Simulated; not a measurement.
A plane-wave DFT run (scalar-relativistic PAW potentials unless the input names others): input and command.

```yaml
crystal:
  lattice:
    - [3.5062596409, 0.0, 0.0]
    - [0.0, 3.5062596409, 0.0]
    - [0.0, 0.0, 3.5062596409]
  atoms:
    - { symbol: Si, position: [0.0, 0.0, 0.0] }
    - { symbol: Ni, position: [0.0, 0.4144387379, 0.4144387379] }
    - { symbol: Ni, position: [0.5, 0.0, 0.5] }
    - { symbol: Ni, position: [0.5, 0.5, 0.0] }
basis:
  ecutwfc: 420
kpoints:
  mp_grid: { grid: [14, 14, 14] }
hamiltonian:
  xc: pbe
scf:
  occupations: { method: gaussian, width: 0.15 }
  max_iter: 1
output:
  forces: true
  eigenvalues: true
  stress: true
```

```bash
dft run input.yaml --threads 2 --pin off --max-ram 5120MiB --backend cpu --events-out ev --progress --plain --runs-dir out
```

Abridged log:
```
Pseudopotentials: kind: paw
Pseudopotential: Si, paw, valence charge 4, recommended cutoff 420 eV (normal)
Pseudopotential: Ni, paw, valence charge 18, recommended cutoff 420 eV (normal)
Functional definition: PBE
Crystal: 4 atoms, lattice volume = 43.105 Å³
Basis set: ecut = 420 eV, 847 PW (Γ), exchange–correlation on 48×48×48 points (8 copies of the dense FFT grid, shifted against one another)
Bands: 35, of which v1, the nominal top of the filled ones, is band 29 counted from 1 (28 counted from 0)
Symmetry: 4 space group operations
Space group: Amm2 (ITA 38), of the structure as read, at distance tolerance 3.5e-5 Å
k-points: 456 of 2744 (time reversal used)
Initial density: superposition of atomic densities (neutral atoms: chi_scale 0, normalization atom), corrected by the library's trained network
Initial wavefunctions: pseudopotential atomic-orbital guess
Functional: x = pbe(κ = 0.804, μ = 0.21951497), c = pbe(β = 0.06672455)
SCF iter   1: F=—  HF=-18155.940054 eV  |F-HF|=—  |Δ(HF+E_count)|=         —  Δρ=5.20e-3  dr2=4.30e-3  ethr=1.77e-3  ⟨swp⟩=5.2  Hψ=147774  notcnv=0
```

Question: What is wrong with this input?

Answer: The fault is too few SCF iterations (scf.max_iter: not typed → 1, the first being the value of the sound run). Setting it back cures it. The log, from which this was withheld above, says: «Error: did not converge after 1 iterations: dr2 = 4.30e-3 (threshold 1.00e-7), under the density mixer `msr1`, which `scf.mixing.algorithm: auto` chose by the deck's other keys (type `scf.mixing.algorithm: msr1` to keep it); raise `scf.max_iter`, which need not help a stalled SCF, or adjust the mixing (`scf.mixing`) or, under a smearing, its width (`scf.occupations.width` …» The run stopped without converging. A reference run from the same start on usual settings converged with pressure 11.88 GPa, largest force 4.609 eV/Å, no gap on the mesh.

It took 19 s on 2 threads of Intel(R) Xeon(R) Platinum 8375C CPU @ 2.90GHz (Ice Lake) (shared host), peak memory 0.74 GiB.